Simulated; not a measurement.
Runs of the program on Si. The structure is tetragonal, space group I4/mmm (No. 139). The conventional cell has a = 3.254 Å, b = 3.254 Å, c = 2.641 Å, α = 90.00°, β = 90.00°, γ = 90.00°. Si (site symmetry 4/mmm) is surrounded by 10 Si at 2.64 to 2.65 Å. This isn't the form of Si at room conditions, which is diamond.

```csv
task,level,cutoff (eV),pressure (GPa),V0 of scaled cells (Å³/atom),B0 (GPa)
equation of state,PBEsol,-,-,14.11,97
equation of state,r2SCAN,-,-,13.96,(b)
band structure,PBEsol,153,(c),-,-
equation of state,LDA,-,-,(a),96
band structure,PBE,153,3.5,-,-
```

Alike in all rows: potentials or basis all-electron LAPW, scalar-relativistic; no spin polarisation; cell as given; k mesh 13 × 13 × 13; smearing fermi-dirac 0.05 eV; basis error allowed 0.001 eV/atom.

Q: Fill in the values left out.

A: (a) 13.95; (b) 94; (c) 1.0.

Caveats: the cell was scaled at fixed shape and fractional positions, which overstates the stiffness of a crystal with free parameters, most of all of layers and chains (some runs).

Wall times: PBEsol band structure, 9 s; PBE band structure, 9.3 s; LDA equation of state, 57 s; PBEsol equation of state, 60 s; r2SCAN equation of state, 70 s. They ran on one thread of Arm Neoverse N1. The times give a sense of scale, and aren't a controlled comparison. The hosts were shared with other jobs. The program was a development build.
